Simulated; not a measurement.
# CsS: input, output and frames of a trajectory

Level of theory: DFT PBEsol, scalar-relativistic, plane waves, PAW. The runs took a 420 eV cutoff, a shifted (0.5, 0.5, 0.5 steps) 2×2×2 mesh and Fermi–Dirac smearing (0.02 eV). The mesh is coarse. No spin polarisation.

16 atoms, starting at 1.00 times the perfect crystal's volume (space group Immm, the cell as given, not relaxed at this level); Langevin thermostat at 200 K (friction 0.02 fs⁻¹), fixed cell; 32 steps of 6 fs. The run is short and not equilibrated. The time step is on the long side.

Self-consistency was reached.

Command:
```bash
dft run input.yaml --threads 4 --pin off --max-ram 5120MiB --backend cpu --events-out ev --progress --plain --runs-dir out
```

Input:
```yaml
crystal:
  lattice:
    - [5.232, 6.992, 0.0]
    - [5.232, -6.992, 0.0]
    - [0.0, 0.0, -9.615]
  atoms:
    - { symbol: Cs, position: [0.25, 0.25, 0.2187] }
    - { symbol: Cs, position: [0.25, 0.75, 0.7187] }
    - { symbol: Cs, position: [0.75, 0.75, 0.2187] }
    - { symbol: Cs, position: [0.75, 0.25, 0.7187] }
    - { symbol: Cs, position: [0.25, 0.75, 0.2813] }
    - { symbol: Cs, position: [0.25, 0.25, 0.7813] }
    - { symbol: Cs, position: [0.75, 0.25, 0.2813] }
    - { symbol: Cs, position: [0.75, 0.75, 0.7813] }
    - { symbol: S, position: [0.42475, 0.07525, 0.5] }
    - { symbol: S, position: [0.42475, 0.57525, 0.0] }
    - { symbol: S, position: [0.92475, 0.57525, 0.5] }
    - { symbol: S, position: [0.92475, 0.07525, 0.0] }
    - { symbol: S, position: [0.07525, 0.42475, 0.5] }
    - { symbol: S, position: [0.07525, 0.92475, 0.0] }
    - { symbol: S, position: [0.57525, 0.92475, 0.5] }
    - { symbol: S, position: [0.57525, 0.42475, 0.0] }
basis:
  ecutwfc: 420
kpoints:
  mp_grid: { grid: [2, 2, 2], shift: [0.5, 0.5, 0.5] }
hamiltonian:
  xc: pbesol
scf:
  occupations: { method: fermi_dirac, width: 0.02 }
  lower_state_search: "off"
  convergence: { dr2_threshold: 1.0e-07 }
output:
  forces: true
  stress: true
md:
  timestep: 6.0
  n_steps: 32
  ensemble: nvt_langevin
  temperature: 200.0
  initial_velocities: maxwell_boltzmann
  seed: 66366
  friction: 0.02
```

Output (its end):
```
...
md step    32: t =   192.00 fs T =   136.6 K  F+E_penalty+E_count = -51780.76717927 eV  E_kin = 0.282541 eV  P_inst = -0.4795 GPa (6 SCF iters)
SCF converged after 6 iterations
Free energy (F): -51780.767179 eV
Harris-Foulkes:  -51780.767179 eV  (|F-HF|=1.07e-7)
Internal energy: -51780.767179 eV  (E = F + TS)
E sigma→0 (E₀):  -51780.767179 eV
Fermi energy:    4.537335 eV
--- Per-component energies (eV) ---
  E_band       = -584.069072
  E_kinetic    = 1998.612142
  E_local      = -4105.093727  (includes V_loc(G=0)·N_el)
  E_nonlocal   = 477.862919
  E_hartree    = 1486.007030
  E_xc         = -2155.241892
  E_vxc        = -1714.167795  (∫ρ·V_xc dr)
  E_paw        = -44540.983265  (= ΣΔE_a)
  E_vpaw       = -213.299798  (= ΣTr[D̂ρ^β])
  E_aug_tail   = 0.000002  (compensation charges beyond the density's cutoff)
  E_ewald      = -4943.579263
  E_core_change = 1.648875  (= ΣΔE_core)
  E_smearing   = -0.000000  (= −TS)
  E_closure    = 0.000000  (closes the sum)
  Σ components = -51780.767179   (vs F -51780.767179, Δ=0.00e0)
--- Forces (eV/Å), atoms counted from 1 ---
  atom   1  Cs    -0.10826044    -0.02926523    -0.04290778
  atom   2  Cs    -0.22341541     0.16542688    -0.23473665
  atom   3  Cs     0.08337711     0.19594369    -0.09031542
  atom   4  Cs     0.10298486     0.12740903    -0.00266243
  atom   5  Cs    -0.03705783     0.01430222     0.02026009
  atom   6  Cs    -0.19230414    -0.23285062     0.27454242
  atom   7  Cs    -0.03522839     0.18431460     0.09660817
  atom   8  Cs    -0.16891298    -0.04223833     0.20080850
  atom   9  S     -0.03772768    -0.06822469     0.28314189
  atom  10  S     -0.06508639     0.09152642     0.10595727
  atom  11  S      0.26577240    -0.68647078    -0.09706304
  atom  12  S      0.00311240    -0.10558346    -0.18129342
  atom  13  S     -0.08172210     0.46350924     0.03342463
  atom  14  S      0.07052999    -0.10463803    -0.11446857
  atom  15  S      0.18034561     0.00740814     0.16420793
  atom  16  S      0.24353595     0.01944700    -0.41548607
  max |Σ_I F_I| component: 5.70e-5 eV/Å
--- Stress (GPa, compression-positive) ---
       -0.294505       0.062973      -0.099934
        0.062973      -0.156838      -0.004344
       -0.099934      -0.004344      -1.115803
  P = ⅓ Tr σ = -0.5224 GPa (-5.224 kbar)
--- MD trajectory: 32 steps, t = 0.0 → 192.0 fs ---
  final state: T = 136.6 K   F+E_penalty+E_count = -51780.76717927 eV   E_kin = 0.282541 eV
```

Frames along the run (Å, eV/Å; dE is the potential energy from the first frame):

```xyz
16
Lattice="5.232 6.992 0.000 5.232 -6.992 0.000 0.000 0.000 -9.615" Properties=species:S:1:pos:R:3:forces:R:3 pbc="T T T" time_fs=0.00 dE_eV=0.0000 T_K=188
Cs    2.616    0.000   -2.103    0.000    0.000    0.070
Cs    5.232   -3.496   -6.910    0.000    0.000    0.070
Cs    7.848    0.000   -2.103    0.000    0.000    0.070
Cs    5.232    3.496   -6.910    0.000    0.000    0.070
Cs    5.232   -3.496   -2.705    0.000    0.000   -0.070
Cs    2.616    0.000   -7.512    0.000    0.000   -0.070
Cs    5.232    3.496   -2.705    0.000    0.000   -0.070
Cs    7.848    0.000   -7.512    0.000    0.000   -0.070
S     2.616    2.444   -4.808    0.000   -0.187    0.000
S     5.232   -1.052    0.000    0.000   -0.187    0.000
S     7.848    2.444   -4.808    0.000   -0.187    0.000
S     5.232    5.940    0.000    0.000   -0.187    0.000
S     2.616   -2.444   -4.808    0.000    0.187    0.000
S     5.232   -5.940    0.000    0.000    0.187    0.000
S     7.848   -2.444   -4.808    0.000    0.187    0.000
S     5.232    1.052    0.000    0.000    0.187    0.000
16
Lattice="5.232 6.992 0.000 5.232 -6.992 0.000 0.000 0.000 -9.615" Properties=species:S:1:pos:R:3:forces:R:3 pbc="T T T" time_fs=12.00 dE_eV=0.0629 T_K=157
Cs    2.633    0.001   -2.094   -0.037    0.007    0.049
Cs    5.227   -3.492   -6.893   -0.003    0.001    0.049
Cs    7.875    0.004   -2.098   -0.056   -0.005    0.051
Cs    5.226    3.506   -6.908    0.000   -0.013    0.065
Cs    5.219   -3.526   -2.706   -0.001    0.042   -0.051
Cs    2.635    0.008   -7.523   -0.035    0.005   -0.051
Cs    5.210    3.505   -2.726    0.030   -0.014   -0.041
Cs    7.846   -0.017   -7.519   -0.017    0.010   -0.054
S     2.568    2.483   -4.780    0.037   -1.226   -0.024
S     5.192   -1.044   -0.019    0.063   -0.278    0.014
S     7.838    2.448   -4.820   -0.009   -0.427    0.004
S     5.209    5.960   -0.005    0.043   -0.582    0.008
S     2.616   -2.456   -4.808   -0.007    0.434   -0.002
S     5.220   -5.945    0.021    0.026    0.565   -0.002
S     7.864   -2.469   -4.801   -0.018    1.211   -0.016
S     5.250    1.054   -0.003   -0.018    0.270    0.001
16
Lattice="5.232 6.992 0.000 5.232 -6.992 0.000 0.000 0.000 -9.615" Properties=species:S:1:pos:R:3:forces:R:3 pbc="T T T" time_fs=30.00 dE_eV=0.0594 T_K=166
Cs    2.637   -0.004   -2.076   -0.072    0.016   -0.006
Cs    5.217   -3.488   -6.862    0.001    0.014    0.027
Cs    7.911    0.009   -2.085   -0.150    0.000    0.009
Cs    5.213    3.515   -6.901    0.042   -0.022    0.036
Cs    5.214   -3.560   -2.694   -0.004    0.087   -0.045
Cs    2.654    0.036   -7.527   -0.072   -0.028   -0.054
Cs    5.173    3.509   -2.761    0.116   -0.058    0.039
Cs    7.839   -0.009   -7.528   -0.029   -0.008   -0.065
S     2.537    2.451   -4.766    0.062   -0.883   -0.060
S     5.139   -1.055   -0.070    0.160   -0.150    0.095
S     7.824    2.441   -4.820   -0.001   -0.160   -0.006
S     5.198    5.956   -0.054    0.062   -0.161    0.100
S     2.624   -2.445   -4.780   -0.022    0.156   -0.042
S     5.204   -5.922    0.026    0.042    0.130    0.020
S     7.924   -2.488   -4.791   -0.137    0.926   -0.059
S     5.241    1.051   -0.009   -0.001    0.141    0.010
16
Lattice="5.232 6.992 0.000 5.232 -6.992 0.000 0.000 0.000 -9.615" Properties=species:S:1:pos:R:3:forces:R:3 pbc="T T T" time_fs=42.00 dE_eV=0.0851 T_K=149
Cs    2.633   -0.004   -2.071   -0.075    0.010   -0.006
Cs    5.222   -3.483   -6.840   -0.003    0.024    0.018
Cs    7.927    0.013   -2.075   -0.192    0.012   -0.013
Cs    5.192    3.514   -6.885    0.106   -0.029    0.000
Cs    5.221   -3.577   -2.683   -0.011    0.111   -0.055
Cs    2.654    0.052   -7.533   -0.070   -0.055   -0.064
Cs    5.152    3.508   -2.775    0.198   -0.078    0.100
Cs    7.840    0.004   -7.532   -0.036   -0.012   -0.065
S     2.544    2.395   -4.753    0.143    0.322   -0.093
S     5.122   -1.085   -0.093    0.215    0.352    0.147
S     7.832    2.429   -4.816   -0.006    0.407    0.002
S     5.184    5.955   -0.064    0.091    0.358    0.158
S     2.632   -2.410   -4.767   -0.036   -0.428   -0.066
S     5.198   -5.881    0.037    0.044   -0.419    0.002
S     7.968   -2.464   -4.787   -0.324   -0.226   -0.062
S     5.251    1.059   -0.012   -0.042   -0.348   -0.004
16
Lattice="5.232 6.992 0.000 5.232 -6.992 0.000 0.000 0.000 -9.615" Properties=species:S:1:pos:R:3:forces:R:3 pbc="T T T" time_fs=60.00 dE_eV=0.1410 T_K=158
Cs    2.613    0.001   -2.065   -0.058    0.001   -0.014
Cs    5.234   -3.471   -6.809   -0.023    0.044   -0.009
Cs    7.914    0.015   -2.062   -0.208    0.017   -0.051
Cs    5.166    3.526   -6.862    0.194   -0.049   -0.073
Cs    5.210   -3.594   -2.677   -0.017    0.155   -0.058
Cs    2.648    0.086   -7.539   -0.058   -0.086   -0.082
Cs    5.127    3.494   -2.782    0.253   -0.036    0.143
Cs    7.870    0.030   -7.534   -0.084   -0.006   -0.057
S     2.584    2.380   -4.722    0.100    0.980   -0.187
S     5.113   -1.065   -0.123    0.200   -0.022    0.173
S     7.829    2.484   -4.810   -0.017   -0.065   -0.010
S     5.178    5.986   -0.076    0.092    0.180    0.172
S     2.609   -2.392   -4.771    0.000    0.006   -0.051
S     5.165   -5.865    0.022    0.098   -0.250    0.032
S     7.990   -2.415   -4.833   -0.416   -0.887    0.062
S     5.267    1.046   -0.011   -0.057    0.020    0.010
16
Lattice="5.232 6.992 0.000 5.232 -6.992 0.000 0.000 0.000 -9.615" Properties=species:S:1:pos:R:3:forces:R:3 pbc="T T T" time_fs=72.00 dE_eV=0.1366 T_K=122
Cs    2.603   -0.001   -2.058   -0.054    0.015   -0.029
Cs    5.231   -3.460   -6.796   -0.017    0.044   -0.030
Cs    7.891    0.010   -2.051   -0.205    0.011   -0.099
Cs    5.157    3.540   -6.851    0.226   -0.058   -0.110
Cs    5.198   -3.596   -2.672    0.000    0.157   -0.073
Cs    2.636    0.101   -7.542   -0.046   -0.084   -0.084
Cs    5.118    3.486   -2.778    0.260    0.006    0.137
Cs    7.895    0.044   -7.545   -0.119   -0.014   -0.018
S     2.623    2.414   -4.729   -0.027    0.649   -0.177
S     5.098   -1.055   -0.115    0.184   -0.333    0.154
S     7.824    2.507   -4.812   -0.015   -0.115   -0.001
S     5.150    6.009   -0.088    0.141   -0.473    0.146
S     2.603   -2.371   -4.789    0.001    0.042   -0.023
S     5.150   -5.890    0.001    0.122    0.411    0.061
S     7.977   -2.412   -4.865   -0.353   -0.590    0.124
S     5.297    1.030   -0.006   -0.100    0.332    0.025
16
Lattice="5.232 6.992 0.000 5.232 -6.992 0.000 0.000 0.000 -9.615" Properties=species:S:1:pos:R:3:forces:R:3 pbc="T T T" time_fs=90.00 dE_eV=0.1851 T_K=153
Cs    2.595    0.002   -2.049   -0.041    0.025   -0.057
Cs    5.236   -3.467   -6.777   -0.023    0.075   -0.045
Cs    7.859   -0.005   -2.025   -0.211    0.021   -0.185
Cs    5.168    3.549   -6.835    0.195   -0.035   -0.110
Cs    5.177   -3.593   -2.666    0.030    0.159   -0.103
Cs    2.626    0.132   -7.560   -0.038   -0.094   -0.050
Cs    5.109    3.467   -2.775    0.256    0.043    0.122
Cs    7.926    0.075   -7.556   -0.142   -0.054    0.052
S     2.642    2.495   -4.757   -0.154   -1.277   -0.044
S     5.089   -1.075   -0.087    0.218    0.119    0.158
S     7.828    2.517   -4.807   -0.034   -0.038    0.003
S     5.112    6.028   -0.124    0.223   -0.615    0.177
S     2.586   -2.354   -4.804    0.017   -0.039    0.002
S     5.146   -5.879   -0.028    0.133    0.519    0.068
S     7.945   -2.463   -4.859   -0.214    1.286    0.030
S     5.331    1.039    0.027   -0.215   -0.094   -0.016
16
Lattice="5.232 6.992 0.000 5.232 -6.992 0.000 0.000 0.000 -9.615" Properties=species:S:1:pos:R:3:forces:R:3 pbc="T T T" time_fs=102.00 dE_eV=0.1703 T_K=222
Cs    2.594    0.002   -2.044   -0.026    0.012   -0.058
Cs    5.234   -3.481   -6.762   -0.054    0.114   -0.083
Cs    7.837   -0.021   -2.018   -0.195    0.052   -0.206
Cs    5.168    3.560   -6.835    0.162   -0.011   -0.065
Cs    5.167   -3.600   -2.660    0.028    0.169   -0.126
Cs    2.626    0.164   -7.573   -0.033   -0.135   -0.031
Cs    5.103    3.459   -2.772    0.213    0.035    0.067
Cs    7.937    0.093   -7.572   -0.145   -0.062    0.103
S     2.589    2.476   -4.805   -0.009   -0.586    0.010
S     5.098   -1.121   -0.075    0.258    0.807    0.186
S     7.825    2.533   -4.801   -0.064   -0.082    0.002
S     5.094    6.033   -0.135    0.286   -0.081    0.208
S     2.607   -2.341   -4.811   -0.035   -0.008    0.025
S     5.166   -5.837   -0.023    0.081   -0.083    0.021
S     7.906   -2.439   -4.829   -0.163    0.583    0.042
S     5.346    1.053    0.056   -0.306   -0.721   -0.094
16
Lattice="5.232 6.992 0.000 5.232 -6.992 0.000 0.000 0.000 -9.615" Properties=species:S:1:pos:R:3:forces:R:3 pbc="T T T" time_fs=120.00 dE_eV=0.2125 T_K=212
Cs    2.597    0.001   -2.026    0.013   -0.006   -0.056
Cs    5.222   -3.495   -6.739   -0.132    0.168   -0.159
Cs    7.826   -0.067   -2.002   -0.199    0.132   -0.251
Cs    5.162    3.563   -6.853    0.171    0.014   -0.014
Cs    5.149   -3.596   -2.657    0.045    0.178   -0.134
Cs    2.634    0.212   -7.593   -0.020   -0.212   -0.024
Cs    5.089    3.449   -2.770    0.168    0.030    0.019
Cs    7.970    0.100   -7.593   -0.206   -0.039    0.162
S     2.530    2.438   -4.906    0.180    0.384    0.208
S     5.178   -1.107   -0.052    0.096    0.561    0.157
S     7.800    2.548   -4.745   -0.051    0.170   -0.061
S     5.080    6.041   -0.136    0.416    0.493    0.240
S     2.655   -2.307   -4.807   -0.145   -0.275    0.060
S     5.190   -5.777   -0.016    0.016   -0.750   -0.036
S     7.864   -2.407   -4.822   -0.128   -0.403    0.004
S     5.350    1.047    0.073   -0.223   -0.444   -0.114
16
Lattice="5.232 6.992 0.000 5.232 -6.992 0.000 0.000 0.000 -9.615" Properties=species:S:1:pos:R:3:forces:R:3 pbc="T T T" time_fs=132.00 dE_eV=0.2533 T_K=176
Cs    2.604    0.001   -2.016    0.042   -0.014   -0.042
Cs    5.219   -3.514   -6.722   -0.212    0.202   -0.221
Cs    7.825   -0.098   -1.988   -0.198    0.171   -0.281
Cs    5.165    3.572   -6.871    0.165    0.023    0.003
Cs    5.146   -3.590   -2.666    0.044    0.174   -0.118
Cs    2.644    0.229   -7.599   -0.016   -0.244   -0.018
Cs    5.083    3.439   -2.776    0.134    0.048    0.001
Cs    7.978    0.099   -7.603   -0.211   -0.034    0.196
S     2.516    2.444   -4.957    0.242    0.401    0.307
S     5.237   -1.084   -0.009   -0.045   -0.299    0.075
S     7.775    2.571   -4.723   -0.030    0.126   -0.076
S     5.092    6.060   -0.142    0.449    0.583    0.264
S     2.664   -2.289   -4.797   -0.178   -0.250    0.067
S     5.200   -5.748    0.001    0.010   -0.884   -0.089
S     7.822   -2.399   -4.848   -0.041   -0.447    0.031
S     5.358    1.004    0.084   -0.154    0.443   -0.098
16
Lattice="5.232 6.992 0.000 5.232 -6.992 0.000 0.000 0.000 -9.615" Properties=species:S:1:pos:R:3:forces:R:3 pbc="T T T" time_fs=150.00 dE_eV=0.2883 T_K=233
Cs    2.622    0.011   -2.001    0.014   -0.038   -0.021
Cs    5.210   -3.548   -6.698   -0.312    0.205   -0.297
Cs    7.820   -0.147   -1.970   -0.151    0.205   -0.245
Cs    5.168    3.583   -6.894    0.155    0.047    0.017
Cs    5.146   -3.575   -2.697    0.034    0.128   -0.061
Cs    2.659    0.242   -7.614   -0.079   -0.269    0.047
Cs    5.081    3.410   -2.789    0.073    0.114    0.006
Cs    7.968    0.095   -7.600   -0.216   -0.016    0.235
S     2.524    2.480   -4.987    0.247    0.082    0.339
S     5.289   -1.098    0.050   -0.131   -0.714    0.012
S     7.728    2.605   -4.686    0.015   -0.284   -0.093
S     5.118    6.115   -0.092    0.406    0.155    0.161
S     2.664   -2.289   -4.780   -0.188    0.138    0.070
S     5.180   -5.729    0.037    0.067   -0.474   -0.141
S     7.757   -2.386   -4.911    0.114   -0.170    0.143
S     5.326    0.967    0.122   -0.049    0.891   -0.175
16
Lattice="5.232 6.992 0.000 5.232 -6.992 0.000 0.000 0.000 -9.615" Properties=species:S:1:pos:R:3:forces:R:3 pbc="T T T" time_fs=162.00 dE_eV=0.2594 T_K=200
Cs    2.637    0.016   -1.985   -0.031   -0.046   -0.029
Cs    5.196   -3.569   -6.693   -0.305    0.194   -0.291
Cs    7.822   -0.182   -1.957   -0.089    0.202   -0.166
Cs    5.170    3.580   -6.895    0.142    0.073    0.012
Cs    5.150   -3.563   -2.720    0.015    0.085   -0.028
Cs    2.657    0.245   -7.618   -0.127   -0.265    0.112
Cs    5.083    3.398   -2.796    0.044    0.144    0.034
Cs    7.960    0.102   -7.592   -0.239   -0.020    0.232
S     2.541    2.506   -4.983    0.194   -0.266    0.309
S     5.272   -1.127    0.070   -0.100   -0.024    0.017
S     7.689    2.602   -4.677    0.100   -0.261   -0.105
S     5.165    6.138   -0.016    0.279   -0.374    0.036
S     2.656   -2.291   -4.767   -0.195    0.095    0.071
S     5.162   -5.746    0.046    0.098    0.093   -0.142
S     7.732   -2.385   -4.927    0.149    0.173    0.177
S     5.276    0.985    0.134    0.066    0.198   -0.239
16
Lattice="5.232 6.992 0.000 5.232 -6.992 0.000 0.000 0.000 -9.615" Properties=species:S:1:pos:R:3:forces:R:3 pbc="T T T" time_fs=180.00 dE_eV=0.2759 T_K=154
Cs    2.662    0.024   -1.968   -0.088   -0.044   -0.051
Cs    5.184   -3.581   -6.690   -0.261    0.175   -0.254
Cs    7.816   -0.214   -1.927    0.025    0.203   -0.112
Cs    5.176    3.574   -6.902    0.128    0.119   -0.013
Cs    5.167   -3.551   -2.756   -0.020    0.036   -0.001
Cs    2.663    0.233   -7.629   -0.193   -0.254    0.236
Cs    5.100    3.394   -2.804    0.002    0.176    0.084
Cs    7.947    0.122   -7.583   -0.211   -0.039    0.217
S     2.602    2.522   -4.995    0.040   -0.340    0.281
S     5.251   -1.113    0.046   -0.081   -0.074    0.069
S     7.636    2.604   -4.692    0.226   -0.414   -0.099
S     5.243    6.136    0.087    0.091   -0.325   -0.095
S     2.620   -2.299   -4.725   -0.145    0.205    0.037
S     5.170   -5.747    0.041    0.083    0.091   -0.135
S     7.713   -2.378   -4.930    0.172    0.262    0.182
S     5.223    0.992    0.179    0.232    0.221   -0.345
16
Lattice="5.232 6.992 0.000 5.232 -6.992 0.000 0.000 0.000 -9.615" Properties=species:S:1:pos:R:3:forces:R:3 pbc="T T T" time_fs=192.00 dE_eV=0.2836 T_K=137
Cs    2.677    0.019   -1.968   -0.108   -0.029   -0.043
Cs    5.181   -3.585   -6.692   -0.223    0.165   -0.235
Cs    7.812   -0.212   -1.914    0.083    0.196   -0.090
Cs    5.191    3.575   -6.921    0.103    0.127   -0.003
Cs    5.182   -3.547   -2.784   -0.037    0.014    0.020
Cs    2.672    0.219   -7.625   -0.192   -0.233    0.275
Cs    5.120    3.398   -2.799   -0.035    0.184    0.097
Cs    7.940    0.123   -7.566   -0.169   -0.042    0.201
S     2.635    2.511   -5.002   -0.038   -0.068    0.283
S     5.246   -1.105    0.036   -0.065    0.092    0.106
S     7.614    2.609   -4.703    0.266   -0.686   -0.097
S     5.278    6.123    0.144    0.003   -0.106   -0.181
S     2.594   -2.312   -4.719   -0.082    0.464    0.033
S     5.188   -5.748    0.038    0.071   -0.105   -0.114
S     7.719   -2.372   -4.925    0.180    0.007    0.164
S     5.228    1.012    0.212    0.244    0.019   -0.415
```

Wall-clock times with 16 atoms in the input: PBEsol single point, 3 s; PBEsol dynamics run, 76 s. They ran on 4 threads (processor not recorded). Each time covers all that its run computed. The program was a development build.
